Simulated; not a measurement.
Level of theory: DFT PBE, scalar-relativistic, plane waves, PAW. All cells share a 420 eV cutoff and Γ-centred k meshes spaced at most about 0.3 Å⁻¹ (about 0.25 or finer for metals, 2π included). No spin polarisation.

Each guess is relaxed in cell and atoms at zero pressure, on a coarse mesh first where it starts far from rest and then on a converged one. The steps can't lower the symmetry of the start, but it can rise. Energies are static (0 K, no zero-point motion).

Two unrelaxed guesses for HfSi:

A.

```xyz
2
Lattice="3.5028 0.0000 0.0000 -1.7514 3.0335 0.0000 0.0000 0.0000 3.8164" Properties=species:S:1:pos:R:3 pbc="T T T"
Hf    0.0000    0.0000    0.0000
Si    0.0000    0.0000    1.9082
```

B.

```xyz
2
Lattice="0.0000 2.4159 2.4159 2.4159 0.0000 2.4159 2.4159 2.4159 0.0000" Properties=species:S:1:pos:R:3 pbc="T T T"
Hf    2.4159    2.4159    2.4159
Si    0.0000    0.0000    0.0000
```

Question: Which guess leads to the lower structure, and by how much?

Answer: B ends lower, by 1.08 eV/atom. A: P6/mmm at 20.3 Å³/atom → P6/mmm at 20.8 Å³/atom; B: Fm-3m at 14.1 Å³/atom → Fm-3m (rock salt type) at 19.2 Å³/atom. Counting Si atoms around Hf (those within 1.25 times the shortest such distance or 1.15 times the sum of covalent radii), the end of A has Hf 2 and the end of B has Hf 6. End of A. Conventional cell: a = 3.003 Å, c = 5.318 Å. Hf has 2 Si at 2.66 Å and 6 Hf at 3.00 Å; around Si lie 2 Hf at 2.66 Å and 6 Si at 3.00 Å. End of B. Conventional cell: a = 5.355 Å. Hf has 6 Si at 2.68 Å; Si has 6 Hf at 2.68 Å.

Ends held by symmetry can be saddle points. Neither end is the lowest form computed: that has the FeB type, space group Pnma (No. 62), is reached from a cell as deposited in COD and lies 251 meV/atom below the better end. These runs have no spin–orbit coupling, which can matter for Hf. Some candidate types were left out of the draw beforehand, so a known form may be missing.
